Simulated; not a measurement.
**InAgS$_{2}$: all-electron results**

```
In Ag S
1.0
     1.91101    1.10332    6.46637
    -1.91101    1.10332    6.46637
     0.00000   -2.20665    6.46637
In Ag S
1 1 2
Direct
  0.00000 0.00000 0.00000
  0.50000 0.50000 0.50000
  0.25543 0.25543 0.25543
  0.74457 0.74457 0.74457
```

Atom numbers follow the list: In1, Ag2, S3, S4.

Conventional cell: a = 3.822 Å, b = 3.822 Å, c = 19.399 Å, α = 90.00°, β = 90.00°, γ = 120.00°. In (atom 1) has 6 S at 2.67 Å as nearest neighbours. Ag (atom 2) has 6 S at 2.80 Å as nearest neighbours. Around S (atom 3) lie 3 In at 2.67 Å and 3 Ag at 2.80 Å.

The cell is the one relaxed in the Materials Project (mp-20162), not relaxed further here; entries there can be hypothetical.

Spin–orbit coupling is left out, though it moves levels of the heavy atoms by tenths of an eV or more.

Levels of theory: DFT, r2SCAN, all-electron LAPW, scalar-relativistic; DFT, r2SCAN, PAW with the program's default frozen-core files, scalar-relativistic.

For LAPW: a Γ-centred 11×11×11 k mesh, Fermi–Dirac smearing of 0.03 eV, basis error target 1 meV/atom, no spin polarisation. PAW takes a cutoff of 500 eV at this cell (files made with PBE, cores remade for this functional). The runs share mesh, smearing and spin set-up. Values come from LAPW unless marked.

| Item | Value |
| --- | --- |
| Stress xx, yy, zz (compression positive) | -2.10, -2.10, -2.04 GPa |
| Band gap | 0.38 eV, indirect from the line Γ–S0 (0.343, -0.343, 0) to F (0.5, 0, 0.5) (the direct gap is only 0.02 eV larger) (so small a gap may close at points that the mesh and path miss) |
| Pressure at this cell | -2.08 GPa |
| Bader charges (from the PAW run) | In1 +1.41, Ag2 +0.54, S3 -0.97 e |
| Smallest direct gap on the path | 0.41 eV |
| Volume per atom | 20.45 Å³ |

Problem. Predict this quantity. Löwdin charges (with 0.14 e of the cell spilling out of the atomic basis, so their sizes and signs hang on that basis).

Solution. In1 0.51, Ag2 0.64, S3 -0.50 e.

Problem. Give the computed value. Largest force.

Solution. 0.153 eV/Å on S3.

Of two timed runs behind this (inputs of 4 atoms), the shorter took 70 s of wall time and the longer 2.4 min, on one thread (processor not recorded). The program was a development build.
